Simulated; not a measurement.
NiH: a fit and a missing row

NiH, Fm-3m, a = 3.679 Å. The structure is a Materials Project entry; whether it is the stable form wasn't checked. The program: r2SCAN, PAW, 500 eV, Γ-centred 20×20×20 mesh on 2 atoms, Gaussian smearing 0.10 eV; no spin polarisation. Symmetry fixes shape and atoms, so the cell is only scaled; pressure is positive in compression.

| V (Å³/atom) | P (GPa) |
| --- | --- |
| 5.852 | 15.50 |
| 6.039 | 7.11 |
| 6.226 | 0.01 |
| 6.413 | ? |
| 6.599 | -11.08 |

Take V0 = 6.226 Å³/atom, count pressures from its P0 = 0.01 GPa, fit the third-order Birch–Murnaghan form to the other rows, and predict the missing pressure.

With the Eulerian strain f = ½[(V0/V)^(2/3) − 1] and y = (P − P0)/[3f(1 + 2f)^(5/2)], the form is the line y = B0 + 1.5 B0 (B0′ − 4) f. Rows (f, y): 0.02108, 220.9; 0.01027, 219.0; -0.01902, 214.1. Means f = 0.004110, y = 218.00; Σ(Δf)² = 0.0008609, ΣΔfΔy = 0.1456; the slope is their ratio. y = 217.3 + 169.1 f GPa, so B0 = 217.3 GPa and B0′ = 4 + 2 × (169.1)/(3 × 217.3) = 4.52. At V = 6.413, f = -0.00977, y = 215.65 and P = -6.01 GPa. The run gave -6.00 GPa, so the fit is 0.01 GPa too low, a small miss on the scale of the series.

Cost: 5 runs of about 0.99 core-minutes in all, on Arm Neoverse V1 (shared hosts).

The nonmagnetic rock-salt cell is stiff, with B0 = 217.3 GPa, and it stiffens further on compression: equal volume steps cost more pressure on the compressed side than they release on the expanded side. This asymmetry is expected when Pauli repulsion between overlapping electron shells grows faster than the bonding attraction. The stiffness itself probably comes mainly from the nickel framework's d bonding, supplemented by Ni–H bonding as hydrogen 1s mixes with the metal states, though an equation of state cannot separate the two.

The recovered pressure of -6.01 GPa supports a smooth compression curve, but it is an interpolation and says little about behaviour outside the sampled volumes. B0 is also better determined than B0′, since the latter rests on small differences in y, which magnify pressure errors near zero strain. Because hydrogen is so light, its zero-point motion, absent from these static pressures, would probably expand the lattice and lower the bulk modulus somewhat, so close agreement with the fit does not imply equal accuracy against experiment.
